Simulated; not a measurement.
# Quadrupolar parameters in La8Al7GaO24

The cell is a computed structure from the Materials Project (it need not be an observed phase), atoms as given.

Space group Pm-3m (No. 221); a = 7.6521 Å.

| site | Wyckoff | site symmetry | x | y | z |
| --- | --- | --- | --- | --- | --- |
| La | 8g | .3m | 0.2502 | 0.2502 | 0.2502 |
| Al9 | 3d | 4/mm.m | 0.0000 | 0.0000 | 0.5000 |
| Al11 | 3c | 4/mm.m | 0.0000 | 0.5000 | 0.5000 |
| Al15 | 1b | m-3m | 0.5000 | 0.5000 | 0.5000 |
| Ga | 1a | m-3m | 0.0000 | 0.0000 | 0.0000 |
| O17 | 6e | 4m.m | 0.0000 | 0.2557 | 0.0000 |
| O18 | 12h | mm2.. | 0.0000 | 0.2504 | 0.5000 |
| O22 | 6f | 4m.m | 0.5000 | 0.2501 | 0.5000 |

One atom of each set is listed.

Computed with an electronic-structure code: DFT, PBE, plane waves and PAW, scalar-relativistic, 420 eV cutoff, Γ-centred 3×3×3 k-points, Fermi–Dirac smearing 0.02 eV.

Conventions: |V_zz| ≥ |V_yy| ≥ |V_xx|, η = (V_xx − V_yy)/V_zz, C_Q = eQV_zz/h.

La-139: I = 7/2, Q = 206.0 mb; Al-27: I = 5/2, Q = 146.6 mb; ⁷¹Ga: I = 3/2, Q = 107.0 mb; ¹⁷O: I = 5/2, Q = -25.58 mb. Quadrupole moments are those of Pyykkö's year-2017 table.

| site | atoms | first shell | V_zz (10²¹ V/m²) | η | C_Q (MHz) |
| --- | --- | --- | --- | --- | --- |
| La | 8 | 12 O at 2.70–2.71 Å | 0.86 | 0.00 | 4.29 |
| Al9 | 3 | 6 O at 1.87–1.92 Å | -0.65 | 0.00 | -2.32 |
| Al11 | 3 | 6 O at 1.91 Å | 0.12 | 0.00 | 0.426 |
| Al15 | 1 | 6 O at 1.91 Å | 0.00 | – | 0 |
| Ga | 1 | 6 O at 1.96 Å | 0.00 | – | 0 |
| O17 | 6 | 1 Al at 1.87 Å, 1 Ga at 1.96 Å, angle 180°; also 4 La at 2.71 Å | 3.21 | 0.00 | -1.98 |
| O18 | 12 | 2 Al at 1.91–1.92 Å, angle 180°; also 4 La at 2.71 Å | 1.81 | 0.11 | -1.12 |
| O22 | 6 | 2 Al at 1.91 Å, angle 180°; also 4 La at 2.70 Å | 1.89 | 0.00 | -1.17 |

An axis of threefold or higher order runs through La, Al9, Al11, O17 and O22, so V_zz lies along it and η is zero. Al15 and Ga sit on a cubic site, where every gradient vanishes. At O18 V_zz points along the line of its two bonds (within 1°).

Without spin–orbit coupling (the program notes it for La) the gradients can shift by some per cent, and by up to a factor of two, as the program warns.

Hardware: 1 thread of Arm Neoverse V1 (aarch64; 8 cores open to the job, memory cap 2.5 GiB, no GPU), a shared host with a load of 0.3 a core. Wall time 43 s, CPU time 43 s, peak memory 1.1 GiB.
